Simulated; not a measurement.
Theory: DFT PBE, scalar-relativistic, plane waves, PAW. All cells share a 420 eV cutoff and Γ-centred k meshes spaced at most about 0.3 Å⁻¹ (about 0.25 or finer for metals, 2π included). Spin is collinear.

Temperature and zero-point effects are left out.

Compare these two cells of TiI₂, each relaxed at this level.

A. (parallel moments up to 1.7 μB) Space group Fm-3m (No. 225), cubic, a = 7.232 Å. Ti has 8 I at 3.13 Å; I has 4 Ti at 3.13 Å and 6 I at 3.62 Å.

B. (parallel moments up to 1.6 μB) Space group P-3m1 (No. 164), trigonal, a = 4.062 Å, c = 7.823 Å. Ti is surrounded by 6 I at 2.89 Å; I has 3 Ti at 2.89 Å.

Problem. Which is lower in energy, and by how much?

Solution. B is lower, by 0.32 eV/atom. A has the fluorite type, space group Fm-3m (No. 225), 31.5 Å³/atom and a gap of 0.85 eV on its mesh; B has the cadmium iodide type, space group P-3m1 (No. 164), 37.3 Å³/atom and no gap. Counting I atoms around Ti (those within 1.25 times the shortest such distance or 1.15 times the sum of covalent radii), A has Ti 8 and B has Ti 6. Origin: A, invented; B, reached from a Materials Project cell.

Weakly bound directions are ill-defined at this level, which has no dispersion term (P-3m1), and this can change margins and order among such cells. Spin–orbit coupling, which can matter for I, is left out. Kohn–Sham gaps at this level usually fall short of measured ones. The missing spin–orbit coupling can work the other way here. Another magnetic order may lie lower. Cells relaxed within their symmetry can be saddle points.
